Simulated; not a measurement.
## Na3MoF6 and its Na-free host: an average intercalation voltage, step by step

With the program through its Python package.

At the Python prompt:
```pycon
>>> from collections import Counter
>>> import warnings
>>> import dft as az
>>> from ase.data import atomic_masses, atomic_numbers
>>> import numpy as np
>>> SETTINGS = {
...     'xc': 'r2scan',
...     'mixing_beta': 0.6,
...     'ecut': 550,
...     'k_spacing': 0.3,
...     'occupations': 'cold',
...     'width_ev': 0.05,
... }
>>> PHASES = {
...     'Na3MoF6': (
...         [[0.0, 4.249066, 4.249066], [4.249066, 0.0, 4.249066], [4.249066, 4.249066, 0.0]],
...         [
...             ('Na', [0.25, 0.25, 0.25]),
...             ('Na', [0.75, 0.75, 0.75]),
...             ('Na', [0.5, 0.5, 0.5]),
...             ('Mo', [0.0, 0.0, 0.0]),
...             ('F', [0.242314, 0.242314, 0.757686]),
...             ('F', [0.242314, 0.757686, 0.757686]),
...             ('F', [0.757686, 0.757686, 0.242314]),
...             ('F', [0.242314, 0.757686, 0.242314]),
...             ('F', [0.757686, 0.242314, 0.757686]),
...             ('F', [0.757686, 0.242314, 0.242314]),
...         ],
...     ),
...     'Na': (
...         [[-2.141, 2.141, 2.141], [2.141, -2.141, 2.141], [2.141, 2.141, -2.141]],
...         [
...             ('Na', [0.0, 0.0, 0.0]),
...         ],
...     ),
... }
>>> MOMENTS = {'Mo': 1.0}  # parallel starting moments in muB
>>> def build(vectors, sites):
...     crystal = az.Crystal(lattice=az.Lattice.of(vectors))
...     for symbol, position in sites:
...         crystal = crystal.atom(symbol, position)
...     return crystal
...
>>> POLARISED = {'MoF6', 'Na3MoF6'}
>>> def compute(name, crystal):
...     calc = (
...         crystal.calculation()
...         .functional(SETTINGS['xc'])
...         .mixing('anderson', ndim=4, beta=SETTINGS['mixing_beta'])
...         .scf(self_checks='low')
...         .basis(SETTINGS['ecut'])
...         .kpoints(spacing=SETTINGS['k_spacing'])
...         .occupations(SETTINGS['occupations'], width=SETTINGS['width_ev'])
...         .band_table()
...     )
...     if name in POLARISED:
...         calc = calc.spin('collinear')
...     calc = calc.relax(force_tolerance=0.03, cell=True)
...     return calc.run(threads=1, pin='off')
...
>>> def counts(outcome):
...     return Counter(site.symbol for site in outcome.lattice.sites)
...
>>> def gap_ev(outcome):
...     # nan where the run reports no band edges: a metal, overlapping bands, or a gap that is small against the smearing
...     edges = outcome.report.get('band_edges_ev')
...     return edges[1] - edges[0] if edges else float('nan')
...
>>> warnings.simplefilter('ignore')
>>> phases = {name: build(*cell) for name, cell in PHASES.items()}
>>> for name in ['Na3MoF6']:
...     phases[name] = phases[name].moments({e: m for e, m in MOMENTS.items() if e in phases[name].species()})
...
>>> host = phases['Na3MoF6'].resolved()
>>> for site in phases['Na3MoF6'].resolved().sites:
...     if site.symbol == 'Na':
...         host = host.vacancy('Na', at=site.position)
...
>>> phases['MoF6'] = host.resolved()
>>> done = {name: compute(name, crystal) for name, crystal in phases.items()}
>>> full, empty, metal = done['Na3MoF6'], done['MoF6'], done['Na']
>>> n = counts(full)['Na']
>>> reaction = full.report['energy_sigma0_ev'] - empty.report['energy_sigma0_ev'] - n * metal.report['energy_sigma0_ev'] / len(metal.lattice.sites)
>>> voltage = -reaction / n
>>> v_full, v_empty = (abs(np.linalg.det(o.lattice.cell_ang)) for o in (full, empty))
>>> print(f'average voltage {voltage:.3f} V for {n} Na per cell')
average voltage 2.925 V for 3 Na per cell
>>> print(f'cell volume {v_empty:.2f} -> {v_full:.2f} A^3 on insertion ({100 * (v_full / v_empty - 1):+.1f} %)')
cell volume 131.88 -> 145.90 A^3 on insertion (+10.6 %)
>>> print('gaps on the mesh (eV): full', round(gap_ev(full), 2), 'empty', round(gap_ev(empty), 2))
gaps on the mesh (eV): full 1.74 empty 4.62
>>> for o in (full, empty):
...     print([f'{s.symbol}{m:+.2f}' for s, m in zip(o.lattice.sites, o.report['site_moments_mub']) if abs(m) > 0.05])
...
['Mo+1.67']
[]
>>> mass = sum(k * atomic_masses[atomic_numbers[e]] for e, k in counts(full).items())
>>> capacity = 26801 * 1 * n / mass
>>> print(f'capacity {capacity:.0f} mAh/g of the full compound, energy {capacity * voltage:.0f} Wh/kg')
capacity 288 mAh/g of the full compound, energy 843 Wh/kg
```

The average voltage against Na metal is 2.925 V for 3 Na a cell, and insertion changes the volume by +10.6 %.

The settings weren't tested for convergence. The SCF didn't keep the moments it started from (some shrank, vanished or turned); what is printed is the state reached. For the metals among these phases the mesh is modest: differences between phases can be off by up to 40 meV an atom. r2SCAN tends to overestimate the moments of itinerant magnets. The cells come from databases of deposited and of computed structures, and not all need be stable phases. Gaps and levels are Kohn-Sham values on a finite set of k-points, without spin-orbit coupling. The emptied host keeps the framework's symmetry and may not be a stable phase; the voltage is an average over full removal at zero temperature. Magnetic phases start from parallel moments and may not end in their lowest magnetic state. Mesh, spin state and self-interaction can shift such a voltage by tenths of a volt. It is a formal energy of removing every such ion; where the cations can't give all the electrons, the anions are oxidised, and no electrode works so. The script silences warnings, which a real study should read. It ran for 2.9 min on 1 thread of Intel(R) Xeon(R) 6975P-C (Granite Rapids), on a shared host, peak memory 1.1 GiB.
